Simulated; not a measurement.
**CaH2O2 (Portlandite) under changes of volume**

One of the cells (10.957 Å³/atom); the others are scaled copies at fixed shape and fractional positions:

```
CELL_PARAMETERS angstrom
3.58900 0.00000 0.00000
-1.79450 3.10817 0.00000
0.00000 0.00000 4.91100
ATOMIC_POSITIONS crystal
Ca 0.00000 0.00000 0.00000
O 0.66667 0.33333 0.23410
O 0.33333 0.66667 0.76590
H 0.66667 0.33333 0.42850
H 0.33333 0.66667 0.57150
```

| Property | Result |
| --- | --- |
| Program | unnamed code |
| Functional | PBE |
| Potentials or basis | built-in PAW |
| Cutoff | 420 eV (not typed: the program's choice for these potentials) |
| k mesh | 9 × 9 × 6 |
| Occupations | fermi-dirac, width 0.05 eV |
| Spin | no spin polarisation |

```tsv
volume (Å³/atom)	energy over the lowest point (meV/atom)	pressure (GPa)	gap on the mesh (eV)	largest force (eV/Å)
10.299	26.87	9.4	4.52	1.904
10.518	15.72	7.0	4.43	1.515
10.738	7.69	4.8	4.35	1.147
10.957	?	?	?	?
11.176	0.10	0.9	4.20	0.562
11.395	0.00	-0.7	4.12	0.354
11.614	2.05	-2.2	4.05	0.155
```

**Question.** What does the run at 10.957 Å³/atom give?

**Answer.** Energy over the lowest point 2.61 meV/atom; pressure 2.7 GPa; gap on the mesh 4.27 eV; largest force 0.799 eV/Å.

Worked out: A Birch-Murnaghan fit of order 3 (a polynomial in V^(-2/3)) to the other rows has its minimum at 11.30 Å³/atom with B0 = V·E''(V) = 85 GPa and B' = 3.8 at fixed shape and positions, which overstates the stiffness. It gives 2.59 meV/atom at 10.957 Å³/atom, against the run's 2.61, and -dE/dV = 2.7 GPa, against 2.7. A straight line through the other rows of the gap, of slope -3.89 eV per unit of ln V (its deformation potential), gives 4.27 eV, against the run's 4.27.

Energies are extrapolated to zero smearing.

Caveats: odd divisions of the mesh miss points on the zone boundary, where band edges often lie, so the gap on the mesh can be too wide; forces of over 1 eV/Å show positions far from the minimum, so gaps and moduli don't describe the material at rest (some runs).

A mesh can miss the band edges.

Timing: 7 timed runs behind this (PBE single point; inputs of 5 atoms) took 1.7 to 2.8 s of wall time each (median 1.9 s), on 2 threads of Intel Xeon at 2.7 GHz. Launch command: `dft run input.yaml --threads 2 --pin off --max-ram 5120MiB --backend cpu --events-out ev --progress --plain --runs-dir out`. The hosts were shared, and the program was a development build.
